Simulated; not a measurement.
Cell and atoms are relaxed with the symmetry kept. Start:

```
Al As O
1.0
    -2.55123    2.55123    3.74185
     2.55123   -2.55123    3.74185
     2.55123    2.55123   -3.74185
Al As O
1 1 4
Direct
  0.00000 0.00000 0.00000
  0.25000 0.75000 0.50000
  0.25291 0.38485 0.38682
  0.61515 0.00197 0.86806
  0.99803 0.86609 0.61318
  0.13391 0.74709 0.13194
```

Computed with DFT r2SCAN, scalar-relativistic, plane waves, PAW.

Settings: cutoff 500 eV, Γ-centred mesh 6×6×6 on the computed 6-atom cell, Gaussian smearing of 0.02 eV; no spin polarisation.

Question: What does it relax to?

Answer: The volume goes up by 0.05 Å³/atom to 16.29 Å³/atom, and the energy falls by 0.2 meV/atom. Final structure:
Space group I-4 (No. 82). a = 5.086 Å, b = 5.086 Å, c = 7.557 Å, α = 90.00°, β = 90.00°, γ = 90.00°
| atom | site | symmetry | x | y | z |
| --- | --- | --- | --- | --- | --- |
| Al | 2a | -4.. | 0.0000 | 0.0000 | 0.0000 |
| As | 2d | -4.. | 0.5000 | 0.0000 | 0.2500 |
| O | 8g | 1 | 0.2587 | 0.1271 | 0.1260 |

Cost: 1 run of about 1.5 core-minutes, on Arm Neoverse V2 (shared hosts).